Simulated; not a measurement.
Crystal: AlAs.

```xyz
2
Lattice="0.0000 2.8304 2.8304 2.8304 0.0000 2.8304 2.8304 2.8304 0.0000" Properties=species:S:1:pos:R:3 pbc="T T T"
As    4.2456    4.2456    4.2456
Al    0.0000    0.0000    0.0000
```

- Program: an electronic-structure code
- Task: relaxation of cell and atoms
- Functional: PBE
- Potentials or basis: all-electron LAPW, scalar-relativistic
- Basis error allowed: 0.001 eV/atom
- k mesh: 8 × 8 × 8
- Occupations: fermi-dirac, width 0.05 eV
- Spin: no spin polarisation

At the start: volume 22.67 Å³/atom.

Problem. How do energy, volume and symmetry change on relaxing?

Solution. Over 4 steps the energy falls by 6.4 meV/atom and the volume is 23.49 Å³/atom (+3.6 %); space group F-43m (No. 216, to 0.05 Å).

The path:
```csv
step,energy change (eV),largest force (eV/Å),volume (Å³)
1,0.0000,0.0000,45.35
2,-0.0125,0.0000,46.75
3,-0.0127,0.0000,46.97
4,-0.0127,0.0000,46.97
```

Final structure:
```xyz
2
Lattice="0.0000 2.8638 2.8638 2.8638 0.0000 2.8638 2.8638 2.8638 0.0000" Properties=species:S:1:pos:R:3 pbc="T T T"
As    4.2957    4.2957    4.2957
Al    0.0000    0.0000    0.0000
```

Timing: the PBE cell relaxation behind this (2 atoms in its input) took 25 s on one thread of Intel Xeon Platinum 8259CL (Skylake/Cascade Lake), with a peak memory of 0.34 GiB. The host was shared, and the program was a development build.
